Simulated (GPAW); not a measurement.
The system is C.

```
C
1.0
     2.52210    0.00000    0.00000
    -1.26105    2.18420    0.00000
     0.00000    0.00000    8.23710
C
8
Direct
  0.66667 0.33333 0.84375
  0.33333 0.66667 0.34375
  0.66667 0.33333 0.65625
  0.33333 0.66667 0.15625
  0.00000 0.00000 0.90625
  0.00000 0.00000 0.40625
  0.00000 0.00000 0.59375
  0.00000 0.00000 0.09375
```

This is a hexagonal form of diamond, not graphite.

* Program: GPAW 26.7.0
* Task: relaxation of cell and atoms
* Functional: PBEint
* Potentials or basis: PAW data sets generated in the run's folder for this functional
* Cutoff: 800 eV
* Basis: pw
* k mesh: 7 × 7 × 2
* Occupations: fermi-dirac, width 0.05 eV
* Spin: no spin polarisation

At the start: pressure -1.8 GPa; volume 5.67 Å³/atom.

Where does the relaxation end?

Over 7 steps the energy falls by 2.4 meV/atom and the volume is 5.65 Å³/atom (-0.5 %); space group P6_3/mmc (No. 194, to 0.05 Å).

Step by step:
```csv
step,energy change (eV),largest force (eV/Å),pressure (GPa),volume (Å³)
1,0.0000,0.3305,-1.82,45.38
2,-0.0096,0.0885,-1.71,45.36
3,-0.0125,0.0395,-1.47,45.34
4,-0.0145,0.0984,-1.14,45.30
5,-0.0178,0.1250,-0.39,45.22
6,-0.0191,0.0680,0.02,45.18
7,-0.0193,0.0127,0.09,45.17
```

Final structure:
```yaml
crystal:
  lattice:
    - [2.51001, 0.00000, 0.00000]
    - [-1.25500, 2.17373, 0.00000]
    - [0.00000, 0.00000, 8.27919]
  atoms:
    - { symbol: C, position: [0.66667, 0.33333, 0.84449] }
    - { symbol: C, position: [0.33333, 0.66667, 0.34449] }
    - { symbol: C, position: [0.66667, 0.33333, 0.65551] }
    - { symbol: C, position: [0.33333, 0.66667, 0.15551] }
    - { symbol: C, position: [0.00000, 0.00000, 0.90707] }
    - { symbol: C, position: [0.00000, 0.00000, 0.40707] }
    - { symbol: C, position: [0.00000, 0.00000, 0.59293] }
    - { symbol: C, position: [0.00000, 0.00000, 0.09293] }
```

Caveat: the k mesh is coarse; the real-space grid changes only in steps as the cell moves.

Run time: the PBEint cell relaxation behind this (8 atoms in its input) took 3 min (wall time) on one thread of Arm Neoverse V1. The host was shared, so the time is rough.
